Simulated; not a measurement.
## LiMnO2: computed properties

Method: DFT PBE, scalar-relativistic, plane waves, PAW.

Plane waves to 420 eV, a k mesh through Γ of 12×8×6 on the computed 8-atom cell and Gaussian smearing (0.01 eV); collinear spin from starting moments 0 0 3.44 3.44 0 0 0.17 0.17 μB.

The structure is relaxed at this level of theory with its symmetry kept. Whether it is the stable form of this composition wasn't checked.

```xyz
8
Lattice="2.8082 0.0000 0.0000 0.0000 4.8206 0.0000 0.0000 0.0000 5.7164" Properties=species:S:1:pos:R:3 pbc="T T T"
Li    0.0000    0.0000    0.6995
Li    1.4041    2.4103    5.0169
Mn    0.0000    0.0000    3.6322
Mn    1.4041    2.4103    2.0842
O     0.0000    2.4103    0.7968
O     1.4041    0.0000    4.9197
O     0.0000    2.4103    3.4292
O     1.4041    0.0000    2.2872
```

```json
{"Space group": "Pmmn (No. 59)", "Volume per atom": "9.67 Å³", "Formation energy from the elements' standard states (uncorrected)": "-1.819 eV/atom", "Kohn–Sham band gap": "0.52 eV, indirect from S to Γ", "Löwdin character of the top 1 eV of the valence band": "Mn 3d 50 %, O 2p 47 %", "Löwdin character of the lowest 1 eV of the conduction band": "Mn 3d 77 %, O 2p 19 % (semilocal functionals without a Hubbard U place empty 3d levels too low)", "Electron masses at the edge by Cartesian direction of the standard setting (m_e; degenerate bands sorted by energy; no spin-orbit coupling)": "x: 1.9; y: 0.31; z: 4.0", "Hole masses at the edge by Cartesian direction of the standard setting (m_e; degenerate bands sorted by energy; no spin-orbit coupling)": "x: 3.4, 3.4; y: 0.51, 0.51; z: 5.7, 5.7", "Electronic dielectric constant xx, yy, zz of the standard setting (independent particles)": "6.6, 4.6, 5.7", "Bader charges (e)": "Li (2 in the cell) 0.90, Mn (2 in the cell) 1.64, O (2 in the cell) -1.27, O (2 in the cell) -1.27", "Total moment": "8.00 μB per cell", "Site moments (μB; atoms counted from 1 over the whole cell)": "Mn (atom 3) 3.13, Mn (atom 4) 3.13, O (atom 5) 0.09, O (atom 6) 0.09, O (atom 7) 0.16, O (atom 8) 0.16"}
```

The run saw a state lower than the one given here.

Only this magnetic start was tried.

Cost: 4 runs of about 21 core-minutes in all, on Arm Neoverse V1 (shared hosts).